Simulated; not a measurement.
Ir:

```
Ir
1.0
     2.75138    0.00000    0.00000
    -1.37569    2.38276    0.00000
     0.00000    0.00000    4.46229
Ir
2
Direct
  0.33333 0.66667 0.25000
  0.66667 0.33333 0.75000
```

This isn't the form of Ir at room conditions, which is fcc.

Base run:

```yaml
Program: an electronic-structure code
Functional: LDA
Potentials_or_basis: all-electron LAPW, scalar-relativistic
Cutoff: 277 eV
Density_cutoff: 1107 eV
Basis_error_allowed: 0.001 eV/atom
k_mesh: 11 × 11 × 6
Occupations: fermi-dirac, width 0.05 eV
Spin: no spin polarisation
```

Its results: pressure -17.8 GPa.

Q: After a change of settings the same cell gave: pressure -17.0 GPa. Which change was it?
A. k mesh from 11 × 11 × 6 to 8 × 8 × 5
B. functional from LDA to PBEsol; potentials or basis from all-electron LAPW, scalar-relativistic to all-electron LAPW, inner shells corrected to Dirac's equation
C. functional from LDA to r2SCAN
D. functional from LDA to PBEsol

A: A.

Caveats: the k mesh is thin for a metal, which can move the energy by tens of meV per atom (some runs).

Not every run made on this cell is shown here.

Wall-clock times with 2 atoms in the input: LDA band structure (2 runs), 32 to 60 s each; PBEsol band structure (5 runs), 41 to 74 s each; r2SCAN band structure, 73 s. They ran on one thread of various Arm Neoverse and Intel Xeon processors. This isn't a like-for-like benchmark. The hosts were shared with other jobs. The program was a development build.
